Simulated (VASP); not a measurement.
**BPO4: relaxation of cell and atoms with PBE**

Crystal: BPO4.

```
P O B
1.0
    -2.16600    2.16600    3.32000
     2.16600   -2.16600    3.32000
     2.16600    2.16600   -3.32000
P O B
1 4 1
Direct
  0.00000 0.00000 0.00000
  0.00700 0.60900 0.87800
  0.87100 0.99300 0.60200
  0.73100 0.12900 0.12200
  0.39100 0.26900 0.39800
  0.75000 0.25000 0.50000
```

```json
{
 "Program": "VASP 6.6.1",
 "Task": "relaxation of cell and atoms",
 "Functional": "PBE",
 "Potentials or basis": "VASP PAW PBE potentials, release 54 (P, O, B)",
 "Cutoff": "580 eV",
 "k mesh": "9 × 9 × 9",
 "Occupations": "fermi-dirac, width 0.05 eV",
 "Spin": "no spin polarisation",
 "Further INCAR settings": "ALGO = Fast; EDIFF = 1e-07; IBRION = 2; EDIFFG = -0.02; NSW = 60; ISIF = 3"
}
```

The relaxed volume is 10.98 Å³/atom and the relaxed cell is a = 4.594 Å, b = 4.594 Å, c = 4.594 Å, α = 122.38°, β = 122.38°, γ = 85.92°. The space group after relaxing (to 0.05 Å) is I-4 (No. 82) and the energy gained by relaxing is 20.8 meV/atom. The ionic steps are 16 and the pressure after relaxing is 0.0 GPa. The largest force after relaxing is 0.014 eV/Å and the band gap on the k mesh is 7.28 eV, indirect (least direct gap 7.40 eV).

Forces in eV/Å, atoms in the order of the input:
```
P    0.000  0.000  0.000
O   -0.002  0.001  0.014
O   -0.001 -0.002 -0.014
O    0.002 -0.001  0.014
O    0.001  0.002 -0.014
B    0.000  0.000  0.000
```

Stress tensor (GPa, compression positive):
```
 0.11  0.00  0.00
 0.00  0.11  0.00
 0.00  0.00 -0.20
```

Step by step:
```
step  energy change (eV)  largest force (eV/Å)  pressure (GPa)  volume (Å³)
   1              0.0000                1.4291            7.39        62.30
   2              0.1559                2.4970           -4.05        66.72
   3             -0.1065                0.3448            2.09        63.92
   4             -0.1065                0.3202            2.22        63.88
   5             -0.1021                0.5143           -3.07        65.34
   6             -0.1138                0.1830           -0.20        64.52
   7             -0.1180                0.1193           -0.01        64.64
   8             -0.1205                0.0735            0.23        64.83
   9             -0.1205                0.0760            0.25        64.85
  10             -0.1217                0.0834            0.22        65.05
  11             -0.1222                0.1612            0.18        65.26
  12             -0.1226                0.1438            0.13        65.32
  13             -0.1236                0.0928           -0.07        65.52
  14             -0.1245                0.0432           -0.44        65.90
  15             -0.1248                0.0266           -0.24        65.90
  16             -0.1249                0.0141            0.01        65.90
```

Final structure:
```
P O B
1.0
    -2.21369    2.21369    3.36208
     2.21369   -2.21369    3.36208
     2.21369    2.21369   -3.36208
P O B
1 4 1
Direct
  0.00000 0.00000 0.00000
  0.00502 0.61460 0.87362
  0.86860 0.99498 0.60958
  0.74098 0.13140 0.12638
  0.38540 0.25902 0.39042
  0.75000 0.25000 0.50000
```

Levels at points of the mesh, in eV from the valence-band top:
| k point | band 12 | band 13 | band 14 | band 15 | band 16 | band 17 | band 18 | band 19 | band 20 |
| --- | --- | --- | --- | --- | --- | --- | --- | --- | --- |
| (0.00, 0.00, 0.00) | -1.22 | -1.22 | -1.10 | -0.13 | -0.13 | 7.28 | 8.52 | 10.43 | 10.43 |

Run time: 20 min on 1 thread of AMD EPYC 9R45 (Zen 5), on a shared host, peak memory 0.27 GiB.

Caveat: an odd mesh through Γ misses points on the zone boundary, where band edges often lie. Zero-point motion and thermal expansion aren't in these numbers.
